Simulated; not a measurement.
Relaxed sheet of HfSeS, cell area A = 11.699 Å²:

```
CELL_PARAMETERS angstrom
3.67538 0.00000 0.00000
-1.83769 3.18297 0.00000
0.00000 0.00000 32.07956
ATOMIC_POSITIONS crystal
S 0.33333 0.66667 0.45271
Hf 0.66667 0.33333 0.49638
Se 0.00000 0.00000 0.54734
```

These are results of DFT PBE+D3(BJ), scalar-relativistic, plane waves, PAW, not measurements. Plane waves to 420 eV, a k mesh through Γ of 9×9×1 on the computed 3-atom cell and Gaussian smearing (0.02 eV); no spin polarisation. No periodic images along c.

Under biaxial strain, atoms relaxed, stress positive in compression; ΔE is the free energy at this smearing, of which the stress is the derivative:

```
strain (%)  σxx (N/m)  σyy (N/m)  ΔE (meV/cell) thickness (Å)
        -2      2.003      2.003          28.06          3.099
        +2     -1.686     -1.686          25.63          2.971
```

Q: Which in-plane elastic constants follow from the stresses?

A: With εxx = εyy = ε the tension along x is (C11 + C12)ε. The central difference gives C11 + C12 = (2.003 − (-1.686))/0.04 = 92.2 N/m and C22 + C12 = 92.2 N/m. The layer modulus for a change of area, (C11 + C22 + 2C12)/4, is 46.1 N/m.

Q: Do the energies agree?

A: The second difference [ΔE(−ε) + ΔE(+ε)]/(A·ε²) = (28.06 + 25.63) meV/(11.699 Å² × 0.0004) × 16.02 N/m per eV/Å² = 183.8 N/m should equal C11 + C22 + 2C12 = 184.4 N/m; they differ by 0.4 %, so the two routes agree. The stress in compression and in tension differ in size because of the third-order constants.

Q: The unstrained thickness between the outer atoms is 3.036 Å. How does it respond?

A: d ln t/dε = (2.971 − 3.099)/(3.036 × 0.04) = -1.05: the sheet thins as it is stretched, as its bonds turn towards the plane.

Wall time of the runs with 3 atoms in the input, where recorded: PBE+D3(BJ) cell relaxation (2 runs), 13 to 46 s each on 2 to 4 threads; PBE+D3(BJ) relaxation (5 runs), 39 to 53 s each on one thread. They ran on Arm Neoverse V1 (where recorded). Launch command of the longest: `dft run input.yaml --threads 1 --pin off --max-ram 3072MiB --backend cpu --events-out ev --progress --plain --runs-dir out`. Each time covers all that its run computed. Some hosts were shared, so the times are rough. The program was a development build.
